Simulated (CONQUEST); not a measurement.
# SnTe under changes of volume

One of the cells (31.281 Å³/atom); the others are scaled copies at fixed shape and fractional positions:

```xyz
4
Lattice="4.4560 0.0000 0.0000 0.0000 4.4560 0.0000 0.0000 0.0000 6.3017" Properties=species:S:1:pos:R:3 pbc="T T T"
Te    0.0000    0.0000    3.1509
Te    2.2280    2.2280    0.0000
Sn    0.0000    0.0000    0.0000
Sn    2.2280    2.2280    3.1509
```

| Property | Result |
| --- | --- |
| Program | CONQUEST 1.3 |
| Functional | PBEsol |
| Potentials or basis | PseudoDojo NC PBEsol, DZP, grid of 48 × 48 × 60 points |
| k mesh | 6 × 6 × 4 |
| Occupations | fermi-dirac, width 0.05 eV |
| Spin | no spin polarisation |

| volume (Å³/atom) | energy over the lowest point (meV/atom) | pressure (GPa) |
| --- | --- | --- |
| 29.404 | 19.04 | 3.5 |
| 30.030 | 7.79 | 2.2 |
| 30.656 | 1.91 | 0.9 |
| 31.281 | 0.00 | 0.2 |
| 31.907 | ? | ? |
| 32.532 | 5.82 | -1.5 |
| 33.158 | 13.55 | -2.4 |

Problem. What does the run at 31.907 Å³/atom give?

Solution. Energy over the lowest point 1.32 meV/atom; pressure -0.8 GPa.

Worked out: A Birch-Murnaghan fit of order 3 (a polynomial in V^(-2/3)) to the other rows has its minimum at 31.31 Å³/atom with B0 = V·E''(V) = 46 GPa and B' = 6.0. It gives 1.36 meV/atom at 31.907 Å³/atom, against the run's 1.32, and -dE/dV = -0.8 GPa, against -0.8.

Energies are extrapolated to zero smearing.

Caveats: the basis of atomic orbitals isn't converged, which shifts pressures, moduli and gaps; the run breaks the cell's symmetry a little (some runs).

Run times: 7 timed runs behind this (PBEsol equation of state) needed 61 to 77 s of wall time each (median 70 s), on one thread of AMD EPYC 7R43 (Zen 3). Launch command: `OMP_NUM_THREADS=1 Conquest`. The hosts were shared with other jobs.
